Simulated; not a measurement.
## What moves the pressure of TiPt?

```yaml
crystal:
  lattice:
    - [3.19200, 0.00000, 0.00000]
    - [0.00000, 3.19200, 0.00000]
    - [0.00000, 0.00000, 3.19200]
  atoms:
    - { symbol: Ti, position: [0.50000, 0.50000, 0.50000] }
    - { symbol: Pt, position: [0.00000, 0.00000, 0.00000] }
```

Atom numbers follow the list: Ti1, Pt2.

The cell is COD entry 1523470, as deposited and not checked against the literature; nothing was relaxed.

The calculation used an electronic-structure code, DFT, PBE, all-electron LAPW, scalar-relativistic.

The runs use a Γ-centred 10×10×10 k mesh, Fermi–Dirac smearing of 0.05 eV, basis error target 0.5 meV/atom, no spin polarisation.

Spin–orbit coupling is off unless a change turns it on.

In this reference run the pressure is -2.0 GPa (positive in compression). Each change below is made alone, on the same k mesh, with fractional coordinates held unless an atom is moved; x, y and z are the Cartesian axes.

Order the changes by the shift of the pressure, most negative first.
A. volume scaled by 0.975
B. equal xy, yz and zx engineering shear strains of +2 %
C. atom 1 (Ti) moved by (0.1155, 0.1155, 0.1155) Å
D. volume scaled by 1.025

D (-4.1 GPa), B (+0.2 GPa), C (+2.1 GPa), A (+4.7 GPa).

Timing: 5 timed runs behind this (inputs of 2 atoms) took 16 to 63 s of wall time each (median 18 s), on one thread of Intel Xeon Platinum 8375C (Ice Lake), where recorded. Launch command: `dft run input.yaml --threads 1 --pin off --max-ram 2048MiB --backend cpu --events-out ev --progress --plain --runs-dir out`. Some hosts were shared, so the times are rough. The program was a development build.
